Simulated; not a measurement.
## SiH6N2F4 — field gradients at the nuclei

The cell is a computed structure from the Materials Project (it need not be an observed phase), taken as it stands.

```cif
data_SiH6N2F4
_symmetry_space_group_name_H-M 'P2_1/c'
_symmetry_Int_Tables_number 14
_cell_length_a 5.1186
_cell_length_b 7.2194
_cell_length_c 6.8996
_cell_angle_alpha 90.000
_cell_angle_beta 92.115
_cell_angle_gamma 90.000
loop_
_atom_site_label
_atom_site_type_symbol
_atom_site_symmetry_multiplicity
_atom_site_Wyckoff_symbol
_atom_site_fract_x
_atom_site_fract_y
_atom_site_fract_z
Si Si 2 a 0.0000 0.5000 0.5000
H3 H 4 e 0.5849 0.4863 0.3034
H7 H 4 e 0.8213 0.5687 0.1701
H11 H 4 e 0.8005 0.3411 0.2103
N N 4 e 0.7789 0.4697 0.2719
F19 F 4 e 0.8909 0.7222 0.5166
F23 F 4 e 0.2479 0.5751 0.3582
```

One atom of each set is listed.

Computed with an electronic-structure code: DFT, PBE, plane waves and PAW, scalar-relativistic, 420 eV cutoff, Γ-centred 4×3×3 k-points, Fermi–Dirac smearing 0.02 eV.

C_Q = eQV_zz/h, which is 24.18 MHz for Q = 1 b and V_zz = 10²¹ V/m²; η = (V_xx − V_yy)/V_zz.

²H: I = 1, Q = 2.858 mb; 14N: I = 1, Q = 20.44 mb. Nuclear quadrupole moments: year-2017 set (Pyykkö).

Q: Which values are expected at the nuclei?

A: 

```json
{"site": "Si", "atoms": "2", "first shell": "4 F at 1.70–1.72 Å, 2 N at 1.92 Å", "V_zz (10²¹ V/m²)": "0.75", "η": "0.90", "C_Q (MHz)": "–"}
{"site": "H3", "atoms": "4", "first shell": "1 N at 1.03 Å; also 1 F at 1.89 Å", "V_zz (10²¹ V/m²)": "3.01", "η": "0.04", "C_Q (MHz)": "0.208"}
{"site": "H7", "atoms": "4", "first shell": "1 N at 1.03 Å; also 1 F at 1.89 Å", "V_zz (10²¹ V/m²)": "3.03", "η": "0.03", "C_Q (MHz)": "0.209"}
{"site": "H11", "atoms": "4", "first shell": "1 N at 1.03 Å; also 1 F at 1.99 Å", "V_zz (10²¹ V/m²)": "3.12", "η": "0.03", "C_Q (MHz)": "0.215"}
{"site": "N", "atoms": "4", "first shell": "3 H at 1.03 Å, 1 Si at 1.92 Å", "V_zz (10²¹ V/m²)": "-2.99", "η": "0.02", "C_Q (MHz)": "-1.48"}
{"site": "F19", "atoms": "4", "first shell": "1 Si at 1.70 Å; also 1 H at 1.89 Å", "V_zz (10²¹ V/m²)": "12.46", "η": "0.05", "C_Q (MHz)": "–"}
{"site": "F23", "atoms": "4", "first shell": "1 Si at 1.72 Å; also 2 H at 1.89–1.99 Å", "V_zz (10²¹ V/m²)": "11.69", "η": "0.10", "C_Q (MHz)": "–"}
```

At H3, H7 and H11 V_zz points along its bond to N (within 1°) in each case. At F19 and F23 V_zz points along its bond to Si (within 2°) in each case.

Si, F have no stable isotope with a ground-state quadrupole moment in the table, so no C_Q is given.

The lattice is static: at room temperature NH₃ may turn and average the couplings of its hydrogen.

The run behind this (26 atoms in its input) took 21 s on one thread of Arm Neoverse V2. The command was `dft run input.yaml --threads 1 --pin off --max-ram 2560MiB --backend cpu --events-out ev --progress --plain --runs-dir out`. The host was shared with other jobs. The program was a development build.
